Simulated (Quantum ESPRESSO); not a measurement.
# MgTe under changes of volume

One of the cells (26.262 Å³/atom); the others are scaled copies at fixed shape and fractional positions:

```xyz
2
Lattice="0.0000 2.9724 2.9724 2.9724 0.0000 2.9724 2.9724 2.9724 0.0000" Properties=species:S:1:pos:R:3 pbc="T T T"
Te    2.9724    2.9724    2.9724
Mg    0.0000    0.0000    0.0000
```

The cell comes from a database or a generator and needn't be the stable form of this composition.

```yaml
Program: Quantum ESPRESSO 7.5
Functional: PBE
Potentials_or_basis: SSSP 1.3 efficiency PBE
Cutoff: 748 eV
Density_cutoff: 5987 eV
k_mesh: 8 × 8 × 8
Occupations: fermi-dirac, width 0.05 eV
Spin: no spin polarisation
```

```tsv
volume (Å³/atom)	energy over the lowest point (meV/atom)	pressure (GPa)	gap on the mesh (eV)
24.686	?	?	?
25.211	11.55	2.8	0.39
25.736	4.23	1.7	0.38
26.262	0.50	0.6	0.37
26.787	0.00	-0.3	0.37
27.312	2.41	-1.1	0.36
27.837	7.45	-1.9	0.35
```

Problem. What does the run at 24.686 Å³/atom give?

Solution. Energy over the lowest point 22.85 meV/atom; pressure 4.1 GPa; gap on the mesh 0.40 eV.

Worked out: A Birch-Murnaghan fit of order 3 (a polynomial in V^(-2/3)) to the other rows has its minimum at 26.61 Å³/atom with B0 = V·E''(V) = 47 GPa and B' = 4.3. It gives 22.85 meV/atom at 24.686 Å³/atom, against the run's 22.85, and -dE/dV = 4.1 GPa, against 4.1. A straight line through the other rows of the gap, of slope -0.375 eV per unit of ln V, extrapolates to 0.40 eV, against the run's 0.40.

Energies are extrapolated to zero smearing.

Caveats: spin-orbit coupling is left out, which moves the levels of the heavy elements.

A mesh can miss the band edges.

Run times: 5 timed runs behind this (PBE single point; inputs of 2 atoms) took 15 to 17 s of wall time each (median 16 s), on one thread of Arm Neoverse V1. Launch command: `OMP_NUM_THREADS=1 pw.x -in pw.in > pw.out`. The hosts were shared with other jobs.
